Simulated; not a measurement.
# CaSi: the effect of functional

The system is CaSi.

```xyz
4
Lattice="2.2950 -5.3975 0.0000 2.2950 5.3975 0.0000 0.0000 0.0000 3.9100" Properties=species:S:1:pos:R:3 pbc="T T T"
Ca    2.2950    1.5113    0.9775
Ca    2.2950   -1.5113    2.9325
Si    2.2950    4.6418    0.9775
Si    2.2950   -4.6419    2.9325
```

Alike in all runs:

```yaml
Program: an electronic-structure code
Task: band structure
Potentials_or_basis: all-electron LAPW, scalar-relativistic
Basis_error_allowed: 0.002 eV/atom
k_mesh: 6 × 6 × 7
Occupations: fermi-dirac, width 0.05 eV
Spin: no spin polarisation
```

```tsv
functional	cutoff	pressure (GPa)	largest force (eV/Å)
PBEsol	168 eV (chosen from the basis error)	-2.8	0.20
LDA	168 eV (chosen from the basis error)	-4.5	0.22
r2SCAN	167 eV (chosen from the basis error)	?	?
```

Question: What does the run with functional r2SCAN give?

Answer: Pressure -1.4 GPa; largest force 0.27 eV/Å.

Wall-clock times with 4 atoms in the input: LDA band structure, 22 s; PBEsol band structure, 27 s; r2SCAN band structure, 28 s. They ran on 2 threads of Intel Xeon at 2.5 GHz (Skylake/Cascade Lake). Each time covers all that its run computed. The hosts were shared, and the program was a development build.
